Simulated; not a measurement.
Strain response of ZrS

Theory: DFT r2SCAN, scalar-relativistic, plane waves, PAW. (500 eV cutoff, 14×14×10 k-mesh, Gaussian smearing of 0.10 eV, no spin polarisation)

Reference structure (relaxed):

```yaml
crystal:
  lattice:
    - [2.61246, 2.61246, 0.00000]
    - [-2.61246, 2.61246, 0.00000]
    - [0.00000, 0.00000, 5.22493]
  atoms:
    - { symbol: Zr, position: [0.00000, 0.00000, 0.00000] }
    - { symbol: Zr, position: [0.50000, 0.50000, 0.50000] }
    - { symbol: S, position: [0.50000, 0.50000, 0.00000] }
    - { symbol: S, position: [0.00000, 0.00000, 0.50000] }
```

Deformation: c alone is stretched, the rest of the cell is held and the atoms relax, all within the symmetry that the strain leaves. Energies are extrapolated to zero smearing. On this cell's mesh the reference holds a stress of up to 0.40 GPa.

Q: Give the structure at -1.0 %.

A:
```yaml
crystal:
  lattice:
    - [2.61246, 2.61246, 0.00000]
    - [-2.61246, 2.61246, 0.00000]
    - [0.00000, 0.00000, 5.17268]
  atoms:
    - { symbol: Zr, position: [0.00000, 0.00000, 0.00000] }
    - { symbol: Zr, position: [0.50000, 0.50000, 0.50000] }
    - { symbol: S, position: [0.50000, 0.50000, 0.00000] }
    - { symbol: S, position: [0.00000, 0.00000, 0.50000] }
```
Space group I4/mmm (139), 1.2 meV/atom over the relaxed crystal.

Run times: 7 of the runs behind this (r2SCAN single point; inputs of 4 atoms) took 23 to 28 s of wall time each (median 26 s), on one thread of Intel Xeon 6975P-C (Granite Rapids). Launch command: `dft run input.yaml --threads 1 --pin off --max-ram 2560MiB --backend cpu --events-out ev --progress --plain --runs-dir out`. The hosts were shared with other jobs. The program was a development build.
